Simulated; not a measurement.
# NaGdSe2: the effect of functional

The system is NaGdSe2.

```xyz
4
Lattice="2.0572 1.1877 6.8189 -2.0572 1.1877 6.8189 0.0000 -2.3754 6.8189" Properties=species:S:1:pos:R:3 pbc="T T T"
Gd    0.0000    0.0000    0.0000
Se    0.0000    0.0000    5.2260
Se    0.0000    0.0000   15.2308
Na    0.0000    0.0000   10.2284
```

The cell comes from a database or a generator and needn't be the stable form of this composition.

The cell isn't the ideal one: volume scaled by 0.96.

Alike in all runs:

```yaml
Program: an electronic-structure code
Task: single point
Potentials_or_basis: built-in PAW
k_mesh: 8 × 8 × 8
Occupations: fermi-dirac, width 0.05 eV
Spin: collinear spin, ferromagnetic start
Starting_moments: "[7.0, 0.0, 0.0, 0.0] μB"
```

```tsv
functional	cutoff	gap on the mesh (eV)	pressure (GPa)	largest force (eV/Å)
LDA	420 eV (not typed: the program's choice for these potentials)	1.19	-1.3	0.08
PBEsol	420 eV (not typed: the program's choice for these potentials)	?	?	?
r2SCAN	500 eV (not typed: the program's choice for these potentials)	1.85	2.6	0.23
```

Task: What does the run with functional PBEsol give?

Result: gap on the mesh 1.33 eV; pressure 0.7 GPa; largest force 0.01 eV/Å.

Caveats: spin-orbit coupling is left out, which moves the levels of the heavy elements; a cell with one magnetic atom can't hold antiferromagnetic order, which such compounds often take; without U or exact exchange the f levels are misplaced, which can shift volumes; the PAW data sets come from PBE, with cores solved anew for the run's functional, which leaves a small shift of forces and pressure; the magnetic or orbital state may not be the lowest (some runs).

A k mesh can miss the band edges.

Wall time of the runs with 4 atoms in the input: PBEsol single point, 41 s; LDA single point, 52 s; r2SCAN single point, 86 s. They ran on 2 threads of Intel Xeon at 2.5 GHz (Skylake/Cascade Lake). Launch command: `dft run input.yaml --threads 2 --pin off --max-ram 5632MiB --backend cpu --events-out ev --progress --plain --runs-dir out`. The times give a sense of scale, and aren't a controlled comparison. The hosts were shared with other jobs. The program was a development build.
